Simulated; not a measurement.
Here is a calculation.

input.yaml

```yaml
crystal:
  lattice:
    - [4.069, 0.0, 0.0]
    - [0.0, 4.069, 0.0]
    - [0.0, 0.0, 4.069]
  atoms:
    - { symbol: Pt, position: [0.5, 0.5, 0.0] }
    - { symbol: Pt, position: [0.5, 0.0, 0.5] }
    - { symbol: Pt, position: [0.0, 0.5, 0.5] }
    - { symbol: "Y", position: [0.0, 0.0, 0.0] }
hamiltonian:
  xc: pbe
  pseudopotentials: { kind: paw }
kpoints:
  mp_grid: { grid: [7, 7, 7] }
scf:
  occupations: { method: fermi_dirac, width: 0.05 }
output:
  forces: true
  stress: true
  eigenvalues: true
```

Potentials or basis: built-in PAW.

Run with:

```console
$ dft run input.yaml --threads 2 --pin off --max-ram 5120MiB --backend cpu --events-out ev --progress --plain --runs-dir out
```

(1) Estimate the band gap on the k mesh.

(2) Predict the pressure.

## Answers

(1) none (metal or under the smearing width).

(2) 7.4 GPa.

Time and hardware: the PBE single point behind this (4 atoms in its input) needed 1.6 s on 2 threads of Arm Neoverse V1, with a peak memory of 0.35 GiB. The host was shared, and the program was a development build.
